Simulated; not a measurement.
Method: DFT PBE, scalar-relativistic, plane waves, PAW. All cells share a 420 eV cutoff and Γ-centred k meshes spaced about 0.3 Å⁻¹ or finer (0.25 for metals, 2π included). No spin polarisation.

A is a structure of Tl2S on record, a cell from COD that may be a prediction. B is the lowest cell that a search over 21 trial structures found without seeing A, relaxed at this level.

A. Space group P-3m1 (No. 164), trigonal, a = 4.050 Å, c = 6.063 Å. Tl is surrounded by 3 S at 2.87 Å; S is surrounded by 6 Tl at 2.87 Å.

B. Space group P-3m1 (No. 164), trigonal, a = 4.275 Å, c = 6.365 Å. Tl has 3 S at 2.96 Å; around S lie 6 Tl at 2.96 Å.

Problem. Did the search find A's structure, and how do the energies compare once A is relaxed?

Solution. A relaxes into the same structure; its volume changes by 17.0 % to 33.59 Å³/atom. So large a change with the same bonds points to a soft framework or weak contacts, which PBE without dispersion leaves too open. The two are level, and the search found it.

Weakly bound directions are ill-defined at this level, which has no dispersion term. These runs have no spin–orbit coupling, which can matter for Tl. Some candidate types were left out of the draw beforehand, so a known form may be missing.

Time and hardware: 3 of the runs behind this (PBE cell relaxation; inputs of 3 atoms) took 6.4 to 16 s of wall time each, on one thread of AMD EPYC 9R45 (Zen 5). Launch command: `dft run input.yaml --threads 1 --pin off --max-ram 2560MiB --backend cpu --events-out ev --progress --plain --runs-dir out`. The hosts were shared, and the program was a development build.
